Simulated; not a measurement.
# Pressure against volume: EuZn

Space group Pm-3m (No. 221). a = 3.808 Å, b = 3.808 Å, c = 3.808 Å, α = 90.00°, β = 90.00°, γ = 90.00°
```csv
atom,site,symmetry,x,y,z
Eu,1a,m-3m,0.0000,0.0000,0.0000
Zn,1b,m-3m,0.5000,0.5000,0.5000
```

The runs use the primitive cell with vectors (3.808, 0.000, 0.000), (0.000, 3.808, 0.000), (0.000, 0.000, 3.808) Å, to which the k mesh refers.

The cell is COD entry 1524569, as deposited and not checked against the literature; nothing was relaxed.

Where the f shell is localised, expect the real compound to differ from this run without U.

The magnetic state is the one reached from the start moments; no search over orders was made, so it needn't be the ground state.

No spin–orbit coupling, which matters for the heavy atoms here.

Levels of theory: DFT, PBE, all-electron LAPW, scalar-relativistic; DFT, PBE, PAW with the program's default frozen-core files, scalar-relativistic.

For LAPW: a Γ-centred 10×10×10 k mesh, Fermi–Dirac smearing of 0.05 eV, basis error target 1 meV/atom, spin-polarised from start moments Eu1 7 μB. PAW takes a cutoff of 420 eV at this cell. The runs share mesh, smearing and spin set-up. Plane-wave (PAW) pressures include the program's estimate of the Pulay term.

The cell above is scaled evenly, with fractional coordinates and shape held.

| V/V(cell) | V (Å³/atom) | P, LAPW (GPa) | P, PAW (GPa) | moment, LAPW (μB) | free energy over the lowest listed, PAW (meV/atom) |
| --- | --- | --- | --- | --- | --- |
| 0.9405 | 25.967 | 0.49 | 0.42 | 6.99 | 0.0 |
| 0.9800 | 27.057 | ? | ? | ? | ? |
| 1.0000 | 27.610 | -1.44 | -1.51 | 7.01 | 6.1 |
| 1.0200 | 28.162 | -1.96 | -2.02 | 7.02 | 12.2 |
| 1.0600 | 29.266 | -2.82 | -2.88 | 7.03 | 29.2 |

(1) Fill in the row V/V(cell) = 0.9800.

(2) What do Birch–Murnaghan fits to the pressures give?

## Answers

(1) P, LAPW (GPa) = -0.87, P, PAW (GPa) = -0.93, moment, LAPW (μB) = 7.00, free energy over the lowest listed, PAW (meV/atom) = 1.9.

(2) LAPW: V0 = 26.33 Å³/atom, B0 = 34 GPa, B0′ = 4.5; PAW: V0 = 26.28 Å³/atom, B0 = 34 GPa, B0′ = 4.5.

Cost: 10 timed runs behind this (inputs of 2 atoms) took 17 to 70 s of wall time each (median 44 s), on one thread (processor not recorded). The program was a development build.
